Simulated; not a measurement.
Predict the output of the script below (Python API).

The script, `walk_mgte.py`:
```python
"""Move one atom of MgTe step by step, each SCF seeded by the last."""

from dataclasses import dataclass
import warnings

import dft as az
import numpy as np


@dataclass(frozen=True)
class Settings:
    xc: str = "PBE"
    k_length: int = 14
    filling: str = "Fixed"


opts = Settings()

warnings.simplefilter("ignore", az.DeckWarning)

structure = (
    az.Lattice.of((0.0, 3.231999, 3.231999), (3.231999, 0.0, 3.231999), (3.231999, 3.231999, 0.0))
    .atom("Mg", (0.0, 0.0, 0.0))
    .atom("Te", (0.75, 0.75, 0.75))
)

start = np.array(structure.resolved().sites[0].position)
previous, rows = None, []
for step in range(5):
    target = start + step * 0.01 * np.eye(3)[1]
    model = (
        structure.move(0, to=target).calculation()
        .functional(opts.xc)
        .pseudopotentials("paw")
        .kpoints(length=opts.k_length)
        .occupations(opts.filling)
        .forces()
    )
    session = model.session()
    if previous is not None:
        session.seed_next_step(previous)
    previous = session.plan(retain="density").execute()
    summary = previous.report
    shift = float(np.linalg.norm((target - start) @ np.array(summary["lattice"]["cell_ang"])))
    rows.append((step, shift, summary["lagrangian_ev"], float(np.linalg.norm(summary["forces_ev_ang"][0])), summary["n_iterations"], summary["n_symmetry_ops"]))
rows = [(row[0], row[1], 1000 * (row[2] - rows[0][2]), *row[3:]) for row in rows]
lines = [",".join(["step", "moved A", "dE meV", "force on it eV/A", "iterations", "symmetry operations"])] + [",".join(f"{v:.4f}" if isinstance(v, float) else str(v) for v in row) for row in rows]
print("\n".join(lines))
with open("walk.csv", "w") as handle:
    handle.write("\n".join(lines) + "\n")
```

```console
$ python walk_mgte.py
step,moved A,dE meV,force on it eV/A,iterations,symmetry operations
0,0.0000,0.0000,0.0000,6,24
1,0.0457,4.3974,0.1933,5,2
2,0.0914,17.6315,0.3909,5,2
3,0.1371,39.8287,0.5974,5,2
4,0.1828,71.1987,0.8171,5,2
```

Caveats:
- The k-point mesh is coarse, and energy and stress weren't tested for convergence.
- This cell is a computed structure, which may not be the phase found in nature.
- The first step keeps the crystal's symmetry; the moved atom lowers it.
- Wall time of the script: 9.8 s on 1 thread of Arm Neoverse V1 (shared host), peak memory 0.39 GiB.

(Lines on the test bed's own set-up are left out of the output.)
